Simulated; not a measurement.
MoS2:

```
CELL_PARAMETERS angstrom
3.16900 0.00000 0.00000
-1.58450 2.74443 0.00000
0.00000 0.00000 12.32400
ATOMIC_POSITIONS crystal
Mo 0.66667 0.33333 0.75000
Mo 0.33333 0.66667 0.25000
S 0.66667 0.33333 0.37700
S 0.33333 0.66667 0.87700
S 0.66667 0.33333 0.12300
S 0.33333 0.66667 0.62300
```

| Property | Result |
| --- | --- |
| Program | unnamed code |
| Task | relaxation of cell and atoms |
| Functional | revPBE |
| Potentials or basis | built-in PAW |
| Cutoff | 420 eV (not typed: the program's choice for these potentials) |
| k mesh | 10 × 10 × 3 |
| Occupations | fermi-dirac, width 0.05 eV |
| Spin | no spin polarisation |

At the start: volume 17.86 Å³/atom.

Where does the relaxation end?

It ends after 21 steps and the volume is 26.01 Å³/atom (+45.6 %); space group P6_3/mmc (No. 194, to 0.05 Å).

Step by step:
```
step  energy change (eV)  largest force (eV/Å)  volume (Å³)
   1              0.0000                0.0209       107.18
   2             -0.1080                0.3134       117.67
   3             -0.1929                0.1227       120.49
   4             -0.2263                0.0414       125.93
   5             -0.2330                0.0142       130.11
   6             -0.2334                0.0096       129.45
   7             -0.2334                0.0003       129.42
   8             -0.2520                0.0017       129.42
   9             -0.2614                0.0050       132.52
  10             -0.2708                0.0659       137.77
  11             -0.2744                0.0828       142.93
  12             -0.2748                0.0475       143.67
  13             -0.2753                0.0005       144.51
  14             -0.2752                0.0032       145.14
  15             -0.2795                0.0033       145.14
  16             -0.2804                0.0087       147.58
  17             -0.2808                0.0516       152.89
  18             -0.2811                0.0020       153.35
  19             -0.2809                0.0059       155.60
  20             -0.2809                0.0016       156.03
  21             -0.2824                0.0015       156.03
```

Final structure:
```
Mo S
1.0
     3.20345    0.00000    0.00000
    -1.60172    2.77427    0.00000
     0.00000    0.00000   17.55720
Mo S
2 4
Direct
  0.66667 0.33333 0.75000
  0.33333 0.66667 0.25000
  0.66667 0.33333 0.33904
  0.33333 0.66667 0.83904
  0.66667 0.33333 0.16096
  0.33333 0.66667 0.66096
```

Caveat: the volume moved by over 15 %; the plane-wave basis is chosen anew once the cell has moved, so the energies of steps on either side of that aren't comparable; this functional lacks dispersion, which binds the layers, so the pressure and a relaxed spacing across them are unreliable, and here the layers came unbound; the volume moved by +46 % from the deposited cell, more than functionals usually miss; the PAW data sets come from PBE, with cores solved anew for the run's functional, which leaves a small shift of forces and pressure.

Cost: the revPBE cell relaxation behind this (6 atoms in its input) needed 2.8 min (wall time) on 2 threads of Intel Xeon at 2.5 GHz (Skylake/Cascade Lake), with a peak memory of 0.52 GiB. Command: `dft run input.yaml --threads 2 --pin off --max-ram 5632MiB --backend cpu --events-out ev --progress --plain --runs-dir out`. The host was shared, and the program was a development build.
